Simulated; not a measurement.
Here is an input file for NbTlO₃, space group Pm-3m. Write the same calculation for the Python package.

```yaml
crystal:
  lattice:
    - [4.108551, 0.0, 0.0]
    - [0.0, 4.108551, 0.0]
    - [0.0, 0.0, 4.108551]
  atoms:
    - { symbol: Nb, position: [0.5, 0.5, 0.5] }
    - { symbol: Tl, position: [0.0, 0.0, 0.0] }
    - { symbol: O, position: [0.5, 0.5, 0.0] }
    - { symbol: O, position: [0.5, 0.0, 0.5] }
    - { symbol: O, position: [0.0, 0.5, 0.5] }
basis:
  ecutwfc: 510.0
kpoints:
  mp_grid:
    grid: [6, 6, 6]
hamiltonian:
  xc: pbesol
scf:
  n_extra_bands: 16
  occupations:
    method: fixed
output:
  dos:
    de: 0.1
    projected: true
```

Run as a notebook:

**Cell 1**
```python
import warnings

import dft as az
import matplotlib.pyplot as plt
import numpy as np
```

**Cell 2**
```python
lattice = az.Lattice.of(
    (4.108551, 0.0, 0.0),
    (0.0, 4.108551, 0.0),
    (0.0, 0.0, 4.108551),
)
sites = [
    ('Nb', (0.5, 0.5, 0.5)),
    ('Tl', (0.0, 0.0, 0.0)),
    ('O', (0.5, 0.5, 0.0)),
    ('O', (0.5, 0.0, 0.5)),
    ('O', (0.0, 0.5, 0.5)),
]
nbtlo3 = az.Crystal(lattice=lattice)
for symbol, position in sites:
    nbtlo3 = nbtlo3.atom(symbol, position)
```

**Cell 3**
```python
calculation = (
    nbtlo3.calculation()
    .functional('pbesol')
    .basis(510)
    .kpoints(6)
    .occupations(az.OccupationsMethod.FIXED)
    .scf(extra_bands=16)
    .density_of_states(projected=True, energy_step=0.1)
)
with warnings.catch_warnings(record=True) as caught:
    warnings.simplefilter('always')
    done = calculation.run()
print('warnings raised:', sorted(w.category.__name__ for w in caught) or 'none')
data = done.report
```
Output:
```text
warnings raised: none
```

**Cell 4**
```python
type(done).__name__, type(data).__name__
```
Output:
```text
('RunOutcome', 'dict')
```

**Cell 5**
```python
data['free_energy_ev']
```
Output:
```text
-17476.318401296834
```

**Cell 6**
```python
dos = done.density_of_states()
energy = np.asarray(dos.energies_ev) - dos.fermi_ev
curves = {}
for site in done.projected_density_of_states().sites:
    for shell in site.shells:
        weight = sum(np.sum(curve.g_bin_mean_per_ev, axis=0) for curve in shell.curves)
        name = f'{site.species} {shell.label}'
        curves[name] = curves.get(name, 0) + weight
```

**Cell 7**
```python
window = (energy > -8) & (energy < 4)
fig, ax = plt.subplots(figsize=(5.5, 3.5))
for name, g in curves.items():
    if g[window].max() > 0.05:
        ax.plot(energy[window], g[window], label=name, lw=1)
        print(f'{name:8s} peak {g[window].max():7.3f} states/eV at {energy[window][g[window].argmax()]:6.2f} eV')
ax.set(xlabel='E - E_F (eV)', ylabel='states/eV')
ax.legend(fontsize=7)
fig.tight_layout()
fig.savefig('pdos.png', dpi=100)
```
Output:
```text
Nb 5S    peak   0.123 states/eV at  -5.45 eV
Nb 4P    peak   0.076 states/eV at  -4.05 eV
Nb 4D    peak   2.938 states/eV at   2.45 eV
Tl 6S    peak   1.186 states/eV at  -0.95 eV
Tl 6P    peak   0.270 states/eV at   3.95 eV
Tl 5D    peak   0.064 states/eV at  -3.95 eV
O 2S     peak   0.196 states/eV at   3.95 eV
O 2P     peak   5.805 states/eV at  -2.15 eV
```

Caveats:
- Total energies depend on the potentials; only differences at equal settings carry meaning. A total without «per atom» is that of the whole cell that was run.
- The run is spin-unpolarised.
- Peaks are the largest values inside the energy window taken; deeper bands lie outside it.
- The crystal has a gap of about 0.15 eV on the mesh; bins of finite width blur the band edges.
- Spin-orbit coupling, which matters for elements this heavy, is left out.
- The structure comes from a database of computed cells and needn't be a stable or known phase.
- Curves are summed over the cell's atoms. Only shells that the potentials hold have channels, so projections don't add up to the total, least of all where a shell is missing (p of most metals); heights and places of peaks move with the mesh.
- The density of states is complete only as far up as bands were computed.
- It ran for 2.5 s on 1 thread of Intel(R) Xeon(R) 6975P-C (Granite Rapids), with other jobs on the host, peak memory 0.49 GiB.

(Lines on the test bed's own set-up are left out of the output.)
